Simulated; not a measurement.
# TaF3 (Pm-3m): a series of runs

The runs below take TaF3 through single point, equation of state, with LDA.

All numbers are computed with an electronic-structure code; they aren't measurements. Logs are shortened: lines on timing, memory, paths and dates and some standing lists are left out, and cuts for length are marked.

## 1. The structure

Symmetry: Pm-3m, No. 221, cubic system. The conventional cell has a = 3.901 Å, b = 3.901 Å, c = 3.901 Å, α = 90.00°, β = 90.00°, γ = 90.00°. Ta (site symmetry m-3m) has 6 F at 1.95 Å as nearest neighbours. F (site symmetry 4/mmm) is surrounded by 2 Ta at 1.95 Å.

## 2. Single point, LDA, 13.95 Å³/atom (volume scaled by 0.94)

Contents of input.yaml:

```yaml
crystal:
  lattice:
    - [3.8215613273, 0.0, 0.0]
    - [0.0, 3.8215613273, 0.0]
    - [0.0, 0.0, 3.8215613273]
  atoms:
    - { symbol: Ta, position: [0.0, 0.0, 0.0] }
    - { symbol: F, position: [0.0, 0.0, 0.5] }
    - { symbol: F, position: [0.0, 0.5, 0.0] }
    - { symbol: F, position: [0.5, 0.0, 0.0] }
kpoints:
  mp_grid: { grid: [7, 7, 7] }
scf:
  occupations: { method: fermi_dirac, width: 0.05 }
hamiltonian:
  xc: lda
  pseudopotentials: { kind: all_electron, lapw: { basis_error: 0.002 } }
output:
  forces: true
  stress: true
  eigenvalues: true
```

Potentials or basis: all-electron LAPW, scalar-relativistic.

Command:

```console
dft run input.yaml --threads 2 --pin off --max-ram 6144MiB --backend cpu --events-out ev --progress --plain --runs-dir out
```

Standard output:

```text
Warning: RAYON_NUM_THREADS=2 ignored (pool sized by the plan → 2); use --threads N
LAPW: plane waves up to 11.338 Å⁻¹, error target 2.0e-3 eV per atom; small_component_spin mean_spin; F in spheres of 0.819 Å, 9 of its electrons in bands, Dirac shells []; Ta in spheres of 1.092 Å, 45 of its electrons in bands, Dirac shells [] (how accurate: hamiltonian.pseudopotentials.lapw.basis_error, Limitations)
Engine: dft, aarch64-unknown-linux-gnu
Pseudopotentials: kind: all_electron
Pseudopotential: Ta, LAPW, valence charge 45, lapw/all_electron/scalar/gaussian/Ta, Koelling and Harmon's equation, gaussian nucleus
Pseudopotential: F, LAPW, valence charge 9, lapw/all_electron/scalar/gaussian/F, Koelling and Harmon's equation, gaussian nucleus
Functional definition: SPW92
  exchange = slater_x
  correlation = pw_c
Crystal: 4 atoms, lattice volume = 55.811 Å³
Basis set: ecut = 489.74532986438174 eV, 1357 PW (Γ), exchange–correlation at level 2
Bands: 44, of which v1, the nominal top of the filled ones, is band 36 counted from 1 (35 counted from 0)
Symmetry: 48 space group operations
Space group: Pm-3m (ITA 221), of the structure as read, at distance tolerance 3.8e-5 Å
k-points: 20 of 343
Non-local potential: Ta, projectors of the file, none
Non-local potential: F, projectors of the file, none
Initial density: superposition of atomic densities (chi_scale 0.1, normalization cell, long waves kept (reshape's long-wave potential 0.01 eV rms))
Initial wavefunctions: plane waves of lowest kinetic energy (no species holds an atomic orbital)
Functional: x = slater, c = lda
iter 1 solved again at ethr=3.03e-3 eV; its pass at ethr=1.00e-1 eV (dr2=2.18e0 eV) is discarded
SCF iter   1: F=—  HF=-432434.127977 eV  |F-HF|=—  |Δ(HF+E_count)|=         —  Δρ=6.52e-2  dr2=2.18e0  ethr=3.03e-3  ⟨swp⟩=2.1  Hψ=5619  notcnv=0
preconditioner: auto → LDOS  [metal: Δε(μ)=0.032 eV  Ē_g=24.423 eV  σ=0.050 eV  W_gap=0.16  n_scr=18 (ndim 8)  ℏωp=33.7 eV  f_vac=0.317  D(μ)=4.20/eV (n_scr^D=56)  β→1.0]
iter 2 solved again at ethr=1.47e-4 eV; its pass at ethr=3.03e-3 eV (dr2=1.06e-1 eV) is discarded
SCF iter   2: F=—  HF=-432432.934059 eV  |F-HF|=—  |Δ(HF+E_count)|=    1.19e0  Δρ=2.37e-2  dr2=1.06e-1  ethr=1.47e-4  ⟨swp⟩=2.0  Hψ=4765  notcnv=0
SCF iter   3: F=—  HF=-432432.769711 eV  |F-HF|=—  |Δ(HF+E_count)|=   1.64e-1  Δρ=8.60e-3  dr2=4.12e-2  ethr=1.47e-4  ⟨swp⟩=3.0  Hψ=2865  notcnv=0
SCF iter   4: F=—  HF=-432432.769216 eV  |F-HF|=—  |Δ(HF+E_count)|=         —  Δρ=3.29e-3  dr2=6.76e-3  ethr=5.72e-5  ⟨swp⟩=2.0  Hψ=2592  notcnv=0
the basis was enlarged: its passes take 157.5 KiB over the memory plan, 2 of 2 planned eigensolver slots
SCF iter   5: F=—  HF=-432432.752256 eV  |F-HF|=—  |Δ(HF+E_count)|=   1.70e-2  Δρ=2.33e-3  dr2=3.33e-3  ethr=9.39e-6  ⟨swp⟩=2.0  Hψ=2501  notcnv=0
SCF iter   6: F=—  HF=-432432.751548 eV  |F-HF|=—  |Δ(HF+E_count)|=   7.08e-4  Δρ=6.06e-4  dr2=3.36e-4  ethr=4.63e-6  ⟨swp⟩=2.8  Hψ=2564  notcnv=0
SCF iter   7: F=—  HF=-432432.751429 eV  |F-HF|=—  |Δ(HF+E_count)|=   1.18e-4  Δρ=8.46e-5  dr2=9.36e-6  ethr=4.67e-7  ⟨swp⟩=2.8  Hψ=2538  notcnv=0
SCF iter   8: F=—  HF=-432432.751427 eV  |F-HF|=—  |Δ(HF+E_count)|=   2.05e-6  Δρ=1.50e-5  dr2=1.77e-7  ethr=1.30e-8  ⟨swp⟩=2.8  Hψ=2544  notcnv=0
SCF iter   9: F=-432432.751427 eV  HF=-432432.751427 eV  |F-HF|=7.28e-9  |Δ(HF+E_count)|=   6.36e-8  Δρ=3.23e-6  dr2=7.17e-9  ethr=2.45e-10  ⟨swp⟩=3.0  Hψ=2576  notcnv=0
SCF 1 converged in 9 iterations: F = -432432.751427 eV  dr2 = 7.17e-9
SCF converged after 9 iterations
Free energy (F): -432432.751427 eV
Harris-Foulkes:  -432432.751427 eV  (|F-HF|=7.28e-9)
Internal energy: -432432.721892 eV  (E = F + TS)
E sigma→0 (E₀):  -432432.736660 eV
Entropy (-TS):   -0.029536 eV (-7.384 meV/atom)
Fermi energy:    12.633305 eV
--- Per-component energies (eV) ---
  E_band       = -9684.758483
  E_kinetic    = 481653.829794
  E_xc         = -9180.462888
  E_electrostatic = -904906.088797  (all electrons and nuclei)
  E_smearing   = -0.029536  (= −TS)
  E_closure    = 0.000000  (closes the sum)
  E_atoms      = -432406.048036  (free atoms, spherical and without spin; not in F)
  Σ components = -432432.751427   (vs F -432432.751427, Δ=0.00e0)
  Basis errors (estimates in eV, not in F): energy 9.6e-4 per atom: plane waves 9.0e-4 (5.6e-4 summed), levels above the bands 1.9e-76, relativity 1.6e-8, radial functions 6.8e-5, core shells 1.8e-10; eigenvalues (radial functions only) 1.3e-5; not estimated: angular momenta, meshes, grids; target (lapw.basis_error) 2.0e-3; muffin-tin radii F 0.819 Å, Ta 1.092 Å
--- Forces (eV/Å), atoms counted from 1 ---
  atom   1  Ta     0.00000000    -0.00000000     0.00000000
  atom   2  F     -0.00000000    -0.00000000     0.00000000
  atom   3  F     -0.00000000     0.00000000     0.00000000
  atom   4  F      0.00000000     0.00000000     0.00000000
  max |Σ_I F_I| component: 2.52e-29 eV/Å
--- Stress (GPa, compression-positive) ---
       29.106457       0.000000       0.000000
        0.000000      29.106457       0.000000
        0.000000       0.000000      29.106457
  P = ⅓ Tr σ = 29.1065 GPa (291.065 kbar)
--- Band table (eV; the first three rows and the last of 20) ---
  k-point 0: bands = ["-642.8614", "-642.8614", "-642.8614", "-522.6746", "-383.6605", "-383.6605", "-383.6605", "-205.7824", "-205.7824", "-205.7255", "-205.7255", "-205.7255", "-57.4820", "-24.4472", "-24.4472", "-24.4472", "-16.4747", "-16.1449", "-16.1449", "-9.1928", "-9.1928", "-9.1928", "-9.0996", "-9.0996", "-9.0996", "-9.0317", "2.2521", "2.2521", "2.2521", "3.1035", "3.1035", "3.1035", "3.2567", "3.2567", "3.2567", "11.2397", "11.2397", "11.2397", "11.8150", "15.6198", "15.6198", "20.9420", "20.9420", "22.0669"]
  k-point 1: bands = ["-642.8614", "-642.8614", "-642.8614", "-522.6746", "-383.6605", "-383.6605", "-383.6605", "-205.7824", "-205.7824", "-205.7255", "-205.7255", "-205.7255", "-57.4815", "-24.5448", "-24.4457", "-24.4457", "-16.4093", "-16.1432", "-15.9380", "-9.1920", "-9.1920", "-9.1754", "-9.0997", "-9.0983", "-9.0983", "-9.0318", "1.8826", "2.2482", "2.2482", "2.8499", "2.9865", "2.9865", "3.0720", "3.2314", "3.2314", "11.2585", "11.5833", "11.5833", "12.1348", "15.6498", "16.1865", "19.7131", "21.1261", "21.8462"]
  k-point 2: bands = ["-642.8614", "-642.8614", "-642.8614", "-522.6746", "-383.6605", "-383.6605", "-383.6605", "-205.7824", "-205.7824", "-205.7255", "-205.7255", "-205.7255", "-57.4805", "-24.7495", "-24.4422", "-24.4422", "-16.3672", "-16.1394", "-15.3562", "-9.1902", "-9.1902", "-9.1259", "-9.1000", "-9.0952", "-9.0952", "-9.0319", "0.6453", "2.2280", "2.2280", "2.4998", "2.7170", "2.7170", "3.0024", "3.2223", "3.2223", "11.3013", "12.3551", "12.3551", "12.9628", "15.7133", "16.6311", "18.8178", "21.5810", "22.4229"]
  k-point 19: bands = ["-642.8614", "-642.8614", "-642.8614", "-522.6746", "-383.6605", "-383.6605", "-383.6605", "-205.7824", "-205.7824", "-205.7255", "-205.7255", "-205.7255", "-57.4754", "-24.8842", "-24.8836", "-24.8836", "-14.8470", "-14.8293", "-14.8293", "-9.0868", "-9.0868", "-9.0867", "-9.0597", "-9.0590", "-9.0590", "-9.0330", "-0.4349", "-0.4349", "-0.2281", "0.7913", "0.8129", "0.8129", "3.7692", "3.7692", "3.7881", "14.4337", "14.5134", "14.5134", "15.9085", "18.9345", "19.7653", "19.7653", "20.6443", "20.6443"]
```

It took 14 s on 2 threads of Arm Neoverse V2, shared host; peak memory 0.44 GiB.

Results:

```yaml
Free_energy: -432432.7514 eV
Pressure: 29.1 GPa
Band_gap_on_the_k_mesh: none (metal or under the smearing width)
```

## 3. Single point, LDA, 14.25 Å³/atom (volume scaled by 0.96)

Edit input.yaml of step 2 so:

```diff
@@ -2,5 +2,5 @@
   lattice:
-    - [3.8215613273, 0.0, 0.0]
-    - [0.0, 3.8215613273, 0.0]
-    - [0.0, 0.0, 3.8215613273]
+    - [3.8484746178, 0.0, 0.0]
+    - [0.0, 3.8484746178, 0.0]
+    - [0.0, 0.0, 3.8484746178]
   atoms:
```

Potentials or basis: all-electron LAPW, scalar-relativistic.

Command:

```console
dft run input.yaml --threads 2 --pin off --max-ram 6144MiB --backend cpu --events-out ev --progress --plain --runs-dir out
```

Wall time 14 s (2 threads of Arm Neoverse V2, shared host); peak memory 0.44 GiB.

Results (log left out):

| Quantity | Value |
| --- | --- |
| Free energy | -432432.9482 eV |
| Pressure | 24.1 GPa |
| Band gap on the k mesh | none (metal or under the smearing width) |

## 4. Single point, LDA, 14.55 Å³/atom (volume scaled by 0.98)

Edit input.yaml of step 3 so:

```diff
@@ -2,5 +2,5 @@
   lattice:
-    - [3.8484746178, 0.0, 0.0]
-    - [0.0, 3.8484746178, 0.0]
-    - [0.0, 0.0, 3.8484746178]
+    - [3.8750166607, 0.0, 0.0]
+    - [0.0, 3.8750166607, 0.0]
+    - [0.0, 0.0, 3.8750166607]
   atoms:
```

Command:

```console
dft run input.yaml --threads 2 --pin off --max-ram 6144MiB --backend cpu --events-out ev --progress --plain --runs-dir out
```

It took 14 s on 2 threads of Arm Neoverse V2, shared host; peak memory 0.43 GiB.

Results (log left out):

- Free energy: -432433.1098 eV
- Pressure: 19.6 GPa
- Band gap on the k mesh: none (metal or under the smearing width)

## 5. Single point, LDA, 14.84 Å³/atom

Edit input.yaml of step 4 so:

```diff
@@ -2,5 +2,5 @@
   lattice:
-    - [3.8750166607, 0.0, 0.0]
-    - [0.0, 3.8750166607, 0.0]
-    - [0.0, 0.0, 3.8750166607]
+    - [3.9012, 0.0, 0.0]
+    - [0.0, 3.9012, 0.0]
+    - [0.0, 0.0, 3.9012]
   atoms:
```

Command:

```console
dft run input.yaml --threads 2 --pin off --max-ram 6144MiB --backend cpu --events-out ev --progress --plain --runs-dir out
```

Wall time 15 s (2 threads of Arm Neoverse V2, shared host); peak memory 0.43 GiB.

Results (log left out):

| Quantity | Value |
| --- | --- |
| Free energy | -432433.2400 eV |
| Pressure | 15.6 GPa |
| Band gap on the k mesh | none (metal or under the smearing width) |

## 6. Single point, LDA, 15.14 Å³/atom (volume scaled by 1.02)

Edit input.yaml of step 5 so:

```diff
@@ -2,5 +2,5 @@
   lattice:
-    - [3.9012, 0.0, 0.0]
-    - [0.0, 3.9012, 0.0]
-    - [0.0, 0.0, 3.9012]
+    - [3.9270365145, 0.0, 0.0]
+    - [0.0, 3.9270365145, 0.0]
+    - [0.0, 0.0, 3.9270365145]
   atoms:
```

Potentials or basis: all-electron LAPW, scalar-relativistic.

Command:

```console
dft run input.yaml --threads 2 --pin off --max-ram 6144MiB --backend cpu --events-out ev --progress --plain --runs-dir out
```

It took 15 s on 2 threads of Arm Neoverse V2, shared host; peak memory 0.44 GiB.

The run converged. Its results:

```yaml
Free_energy: -432433.3420 eV
Pressure: 12.0 GPa
Band_gap_on_the_k_mesh: none (metal or under the smearing width)
```

## 7. Single point, LDA, 15.44 Å³/atom (volume scaled by 1.04)

Edit input.yaml of step 6 so:

```diff
@@ -2,5 +2,5 @@
   lattice:
-    - [3.9270365145, 0.0, 0.0]
-    - [0.0, 3.9270365145, 0.0]
-    - [0.0, 0.0, 3.9270365145]
+    - [3.9525374662, 0.0, 0.0]
+    - [0.0, 3.9525374662, 0.0]
+    - [0.0, 0.0, 3.9525374662]
   atoms:
```

Command:

```console
dft run input.yaml --threads 2 --pin off --max-ram 6144MiB --backend cpu --events-out ev --progress --plain --runs-dir out
```

Run time: 16 s. Hardware: 2 threads of Arm Neoverse V2, shared host; peak memory 0.44 GiB.

It converged, with:

```
Free energy            : -432433.4184 eV
Pressure               : 8.7 GPa
Band gap on the k mesh : none (metal or under the smearing width)
```

## 8. Single point, LDA, 15.73 Å³/atom (volume scaled by 1.06)

Edit input.yaml of step 7 so:

```diff
@@ -2,5 +2,5 @@
   lattice:
-    - [3.9525374662, 0.0, 0.0]
-    - [0.0, 3.9525374662, 0.0]
-    - [0.0, 0.0, 3.9525374662]
+    - [3.9777135428, 0.0, 0.0]
+    - [0.0, 3.9777135428, 0.0]
+    - [0.0, 0.0, 3.9777135428]
   atoms:
```

Command:

```console
dft run input.yaml --threads 2 --pin off --max-ram 6144MiB --backend cpu --events-out ev --progress --plain --runs-dir out
```

Wall time 16 s (2 threads of Arm Neoverse V2, shared host); peak memory 0.44 GiB.

It converged, with:

```
Free energy            : -432433.4719 eV
Pressure               : 5.7 GPa
Band gap on the k mesh : none (metal or under the smearing width)
```

## 9. Equation of state, LDA

Potentials or basis: all-electron LAPW, scalar-relativistic.

No new run: the results of the series are fitted here.

Results:

- Equilibrium volume: 16.43 Å³/atom (rough: see the caveat)
- Bulk modulus: 121 GPa (rough)

Energy against volume, from the lowest point:
| volume (Å³/atom) | energy (meV/atom) |
| --- | --- |
| 13.953 | 180.12 |
| 14.250 | 130.92 |
| 14.547 | 90.52 |
| 14.843 | 57.98 |
| 15.140 | 32.49 |
| 15.437 | 13.36 |
| 15.734 | 0.00 |

Caveat: the minimum lies near or beyond the end of the volumes run.
